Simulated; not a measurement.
## Na2Te: the effect of functional

The system is Na2Te.

```
CELL_PARAMETERS angstrom
0.00000 3.72872 3.72872
3.72872 0.00000 3.72872
3.72872 3.72872 0.00000
ATOMIC_POSITIONS crystal
Te 0.00000 0.00000 0.00000
Na 0.75000 0.75000 0.75000
Na 0.25000 0.25000 0.25000
```

The cell isn't the ideal one: volume scaled by 1.06.

Alike in all runs:

| Quantity | Value |
| --- | --- |
| Program | unnamed code |
| Task | single point |
| Potentials or basis | all-electron LAPW, scalar-relativistic |
| Cutoff | 124 eV (chosen from the basis error) |
| Basis error allowed | 0.002 eV/atom |
| k mesh | 6 × 6 × 6 |
| Occupations | fermi-dirac, width 0.05 eV |
| Spin | no spin polarisation |

```tsv
functional	gap on the mesh (eV)	pressure (GPa)
LDA	1.70	-2.4
PBEsol	1.81	-1.4
r2SCAN	?	?
```

Task: What does the run with functional r2SCAN give?

Result: gap on the mesh 2.47 eV; pressure -1.3 GPa.

Caveats: spin-orbit coupling is left out, which moves the levels of the heavy elements.

Wall time of the runs with 3 atoms in the input: LDA single point, 2.1 s; PBEsol single point, 2.2 s; r2SCAN single point, 3.1 s. They ran on 2 threads of Arm Neoverse V1. This isn't a like-for-like benchmark. The hosts were shared, and the program was a development build.
